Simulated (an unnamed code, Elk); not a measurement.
**ZnSe (F-43m): several responses side by side**

The conventional cell has a = 5.633 Å, b = 5.633 Å, c = 5.633 Å, α = 90.00°, β = 90.00°, γ = 90.00°. Zn (atom 1) has 4 Se at 2.44 Å as nearest neighbours. Se (atom 2) is surrounded by 4 Zn at 2.44 Å.

The unnamed code runs use the cell relaxed by PAW under their functional, Elk runs the cell as listed.

(1) What are its gap and electron mass? (PBEsol, all-electron LAPW in the unnamed code, scalar-relativistic; a = 5.633 Å; k mesh 8×8×8, fixed occupations, basis error target 1 meV/atom)

(2) How far does TB-mBJ open the gap? (TB-mBJ, all-electron APW+lo in Elk 11.2.3 with local patches, scalar-relativistic; a = 5.668 Å; k mesh 16×16×16, Fermi-Dirac smearing of 0.027 eV, RKmax 7.5; semilocal: PBEsol on 16×16×16)

(3) How stiff is it? (PBEsol, all-electron LAPW in the unnamed code, scalar-relativistic; a = 5.633 Å; k mesh 8×8×8, strains of ±0.005, fixed occupations, basis error target 0.5 meV/atom)

(4) How does it vibrate? (PBEsol, all-electron LAPW in the unnamed code, scalar-relativistic; a = 5.633 Å; k mesh 8×8×8, fixed occupations, basis error target 0.5 meV/atom; q mesh 2×2×2)

(5) How does it screen a field? (PBEsol, PAW on the unnamed code's default frozen-core files (fitted under PBE), scalar-relativistic; a = 5.633 Å; k mesh 8×8×8, fixed occupations, cutoff 420 eV)

(6) How much do local fields and the kernel change ε∞?

## Answers

(1) Kohn-Sham band edges (the gap between refined extrema, the direct gap on the fine mesh): gap = 1.24 eV, least direct gap = 1.24 eV, electron conductivity mass = 0.091 mₑ, ε∞ without local fields (PAW) = 7.89.

(2) Kohn-Sham gaps on a k mesh: semilocal gap = 1.16 eV, TB-mBJ gap = 2.88 eV, c = 1.27.

(3) Elastic moduli (Hill averages, relaxed ions; θ_D from sound speeds over directions): B = 65.2 GPa, G = 28.9 GPa, C11 = 89.2 GPa, C44 = 39.7 GPa, ν = 0.307, θ_D = 271 K.

(4) Harmonic phonons by finite displacements (no LO-TO term; negative means unstable): highest mode = 214 cm⁻¹, lowest at L = 52.6 cm⁻¹, lowest at X = 67.4 cm⁻¹, highest at Γ = 209 cm⁻¹.

(5) Dielectric response and Born charges by linear response (direction means): ε∞ = 7.44, largest |Z*| = 2.02 e, ε₀ = 10.3.

(6) From 7.89 (independent particles) to 7.44 (linear response), -6 %. The two sums use different k meshes, so a part of a few per cent can be the mesh's.

Keep in mind: no spin-orbit coupling on heavy atoms (band edges, TB-mBJ); semilocal gaps are low, and light masses and ε∞ follow the gap (band edges); TB-mBJ has no energy functional, levels alone carry meaning (TB-mBJ); constants at zero field, no piezoelectric stiffening (moduli); frozen-core PAW files fitted under PBE, their cores solved anew for the functional of the run (field response); zone-boundary modes aren't tested (field response); field response not resolved by the mesh (field response); semilocal gaps are low, so ε∞ comes out large.

Run times (wall time), on 1 to 2 threads of Arm Neoverse V1 or Arm Neoverse V2: PBEsol band structure in the unnamed code (2 runs, 2 atoms), 58 to 91 s each on one thread; PBEsol elastic-constant run in the unnamed code (2 atoms), 7.9 min on one thread; PBEsol phonon run in the unnamed code (2 runs), 34 s to 15 min each on 2 threads. Each time covers all that its run computed. The hosts were shared, so the times are rough. The unnamed code was a development build.
